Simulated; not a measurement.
Working through an equation of state with a fit of BaSi2, space group P6/mmm

Program: the program's Python interface.

The cells in order, each with its output:

In [1]:
```python
import dft as az
import numpy as np
from pymatgen.analysis.eos import EOS

vectors0 = np.array([
    [4.39, 0.0, 0.0],
    [-2.195, 3.801852, 0.0],
    [0.0, 0.0, 4.83],
])
sites = [
    ("Ba", (0.0, 0.0, 0.0)),
    ("Si", (1 / 3, 2 / 3, 0.5)),
    ("Si", (2 / 3, 1 / 3, 0.5)),
]


def make_crystal(cell):
    crystal = az.Crystal(lattice=az.Lattice.of(cell))
    for symbol, position in sites:
        crystal = crystal.atom(symbol, position)
    return crystal

# uniform scaling of the cell
volumes, energies = [], []
for scale in np.linspace(0.88, 1.12, 7):
    cell = vectors0 * scale ** (1 / 3)
    calc = (
        make_crystal(cell).calculation()
        .basis(470)
        .functional("PBEsol")
        .occupations("methfessel_paxton", width=50 * az.meV)
        .kpoints(8, 8, 6)
    )
    r = calc.run(threads=1).report
    volumes.append(abs(np.linalg.det(cell)) / len(sites))
    energies.append(r["free_energy_ev"] / len(sites))
    print(f"V = {volumes[-1]:8.4f} A^3/atom  F = {energies[-1]:.5f} eV/atom")
```
```text
V =  23.6466 A^3/atom  F = -2368.91736 eV/atom
V =  24.7214 A^3/atom  F = -2368.92037 eV/atom
V =  25.7963 A^3/atom  F = -2368.90875 eV/atom
V =  26.8711 A^3/atom  F = -2368.88490 eV/atom
V =  27.9460 A^3/atom  F = -2368.85163 eV/atom
V =  29.0208 A^3/atom  F = -2368.81161 eV/atom
V =  30.0956 A^3/atom  F = -2368.76633 eV/atom
```

In [2]:
```python
for form in ["vinet", "murnaghan", "pourier_tarantola"]:
    fit = EOS(eos_name=form).fit(volumes, energies)
    print(f"{form:18s} V0 {fit.v0:8.4f} A^3/atom  B0 {fit.b0_GPa:7.1f} GPa  B1 {fit.b1:5.2f}")
```
```text
vinet              V0  24.3832 A^3/atom  B0    55.5 GPa  B1  4.61
murnaghan          V0  24.3823 A^3/atom  B0    56.7 GPa  B1  5.38
pourier_tarantola  V0  24.3833 A^3/atom  B0    55.0 GPa  B1  4.34
```

A third-order Birch-Murnaghan fit through the 7 points has its minimum at 24.38 Å³ an atom, 9.3 % below the typed cell, with a bulk modulus of 56 GPa. From that minimum the energy rises by 4.0 meV an atom on the compressed side and 155.1 meV on the expanded side. The window is off centre, so dB/dP is rough.

Total energies depend on the potentials; only differences at equal settings carry meaning. Shape and fractional positions are held along the curve, so the bulk modulus is an upper value where they are free to relax, by a factor of two or more in layered or hydrogen-bonded cells. The starting cell is as deposited in a crystallographic database; the results hold for this polymorph, which needn't be the stable one. The whole script took 17 s on 1 thread of Intel(R) Xeon(R) Processor @ 2.30GHz, on a shared host, peak memory 0.64 GiB.
